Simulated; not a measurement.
Runs of the program on YSb. Symmetry: Fm-3m, No. 225, cubic system. The conventional cell has a = 6.190 Å, b = 6.190 Å, c = 6.190 Å, α = 90.00°, β = 90.00°, γ = 90.00°. Around Sb (site symmetry m-3m) lie 6 Y at 3.10 Å. Y (site symmetry m-3m) is surrounded by 6 Sb at 3.10 Å.

```csv
task,level,spin,cell,k mesh,cutoff (eV),points for each segment of the path,gap on the mesh (eV),pressure (GPa),relaxed volume (Å³/atom)
band structure,r2SCAN,"SOC, no magnetisation",as given,6 × 6 × 6,500,14,none,0.6,-
relaxation of cell and atoms,PBEsol+D3(BJ),off,relaxed,8 × 8 × 8,420,-,none,0.0,27.51
band structure,r2SCAN,off,as given,8 × 8 × 8,500,14,none,0.6,-
band structure,BLYP,off,as given,8 × 8 × 8,420,14,none,(a),-
relaxation of cell and atoms,RPBE+D3(BJ),off,relaxed,8 × 8 × 8,420,-,none,0.0,23.20
```

Alike in all rows: potentials or basis built-in PAW; smearing fermi-dirac 0.05 eV.

Estimate the missing entries.

(a) 3.5.

Caveats: the PAW data sets come from PBE, with cores solved anew for the run's functional, which leaves a small shift of forces and pressure; the plane-wave basis is chosen anew once the cell has moved, so the energies of steps on either side of that aren't comparable (some runs); pairwise dispersion overbinds metals, which lowers pressure and volume (some runs); spin-orbit coupling is left out, which moves the levels of the heavy elements (some runs); the volume moved by over 15 % (some runs); the volume moved by -22 % from the deposited cell, more than functionals usually miss (some runs).

A k mesh can miss the band edges, and rows without SOC leave out spin-orbit coupling on Sb, Y.

A gap of «none» marks a metal or a gap under the smearing width.

Runs at the PBE level aren't shown here.

Wall times with 2 atoms in the input: BLYP band structure, 2 s; PBEsol+D3(BJ) cell relaxation, 3.9 s; RPBE+D3(BJ) cell relaxation, 4.7 s; r2SCAN band structure, 6.8 s; r2SCAN band structure with spin-orbit coupling, 50 s. They ran on 2 threads of Arm Neoverse V2. Launch command: `dft run input.yaml --threads 2 --pin off --max-ram 5632MiB --backend cpu --events-out ev --progress --plain --runs-dir out`. Each time covers all that its run computed. The hosts were shared, so the times are rough. The program was a development build.
